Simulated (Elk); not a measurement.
NbRu: Kohn–Sham core eigenvalues

```yaml
crystal:
  lattice:
    - [3.18649, 0.00000, 0.00000]
    - [0.00000, 3.18649, 0.00000]
    - [0.00000, 0.00000, 3.18649]
  atoms:
    - { symbol: Nb, position: [0.00000, 0.00000, 0.00000] }
    - { symbol: Ru, position: [0.50000, 0.50000, 0.50000] }
```

Atom numbers follow the list: Nb1, Ru2.

Structure from Materials Project entry mp-11516 (possibly hypothetical), not relaxed further.

Spin polarisation is left out, and whether a magnetic state lies lower isn't shown here.

Computed with DFT, PBE, all-electron APW+lo, Dirac cores, scalar-relativistic bands in Elk 11.2.3 with local patches.

The runs use a Γ-centred 10×10×10 k mesh, Fermi–Dirac smearing of 0.0544 eV, R·Kmax = 8 on the mean sphere radius, lmax = 10, no spin polarisation; no run of a second program bears this one out, and levels, gaps and moments can depend on Elk's basis and start.

Levels are Kohn–Sham eigenvalues in eV below the Fermi level. Cores are solved by the Dirac equation on point nuclei, without Breit or QED terms; the bands are scalar-relativistic. These are initial-state values: measured binding energies are usually larger (except deep s levels of the heaviest atoms), while splittings and shifts carry over better.

Nb1 (sphere radius 2.40 bohr, 38.63 e inside): 1s 18797.3, 2s 2626.6, 2p1/2 2410.2, 2p3/2 2314.4, 3s 436.08, 3p1/2 354.61, 3p3/2 339.09, 3d3/2 195.30, 3d5/2 192.41

List the core levels of Ru2.

1s 21923.4, 2s 3149.0, 2p1/2 2909.4, 2p3/2 2778.5, 3s 552.08, 3p1/2 459.15, 3p3/2 436.93, 3d3/2 272.52, 3d5/2 268.19.

What are the spin–orbit splittings of the core shells of Ru2?

2p 130.9 eV, 3p 22.2 eV, 3d 4.3 eV.

Shifts from these values (positive: deeper below the Fermi level) under changes of the run:

| change | Nb1 1s (eV) | Nb1 3d5/2 (eV) | Ru2 1s (eV) | Ru2 3d5/2 (eV) |
| --- | --- | --- | --- | --- |
| functional AM05 | -24.91 | ? | ? | +0.09 |
| volume scaled by 1.03 | +0.10 | +0.08 | -0.02 | -0.03 |
| volume scaled by 0.97 | -0.10 | -0.09 | +0.02 | +0.03 |

What belongs in the row "functional AM05", column "Ru2 1s (eV)"?

-27.11.

What belongs in the row "functional AM05", column "Nb1 3d5/2 (eV)"?

+0.04.

Cost: 4 timed runs behind this (inputs of 2 atoms) took 42 to 84 s of wall time each, on one thread of Arm Neoverse N1 (where recorded). Launch command of the longest: `OMP_NUM_THREADS=1 elk`. Some hosts were shared with other jobs, which can slow a run.
